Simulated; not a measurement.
TlF, DFT, LDA, PAW with the program's default frozen-core files, scalar-relativistic, run on 1 thread of Arm Neoverse V1 on a shared host.

The cell comes from COD entry 1520825, which wasn't checked; take it as a given geometry. The listed cell was then made from it by scaling, straining or moving an atom.

Command: `dft run input.yaml --threads 1 --pin off --max-ram 4096MiB --backend cpu --events-out ev --progress --plain --runs-dir out`

```yaml
crystal:
  lattice:
    - [3.78283, -0.01891415, -0.01891415]
    - [-0.01891415, 3.78283, -0.01891415]
    - [-0.0306156, -0.0306156, 6.12312]
  atoms:
    - { symbol: Tl, position: [0.5, 0.0, 0.2539] }
    - { symbol: Tl, position: [0.0, 0.5, 0.7461] }
    - { symbol: F, position: [0.5, 0.0, 0.8574] }
    - { symbol: F, position: [0.0, 0.5, 0.1426] }
kpoints:
  mp_grid: { grid: [7, 7, 5] }
scf:
  occupations: { method: fermi_dirac, width: 0.03 }
hamiltonian:
  xc: lda
  pseudopotentials: { kind: paw }
output:
  forces: true
  stress: true
  eigenvalues: true
  efg: { contact_densities: true }
  write_density: true
  write_potential: true
  elf: true
  volumetric_format: npy
```

Task: How large is the problem that the program sets up?

Result: 72 irreducible k-points, 1707 plane waves at Γ, 24 bands.

Task: About how long does it take, and how much memory does it use?

Result: 14 s of wall time for 7 SCF iterations, with a peak of 0.44 GiB. Times on shared machines scatter by tens of per cent.

Task: And the same cell and mesh by all-electron PAW (datasets made for this crystal), asked for forces, stress, eigenvalues, efg, on the same hardware?

Result: 31 s, peak memory 0.77 GiB.
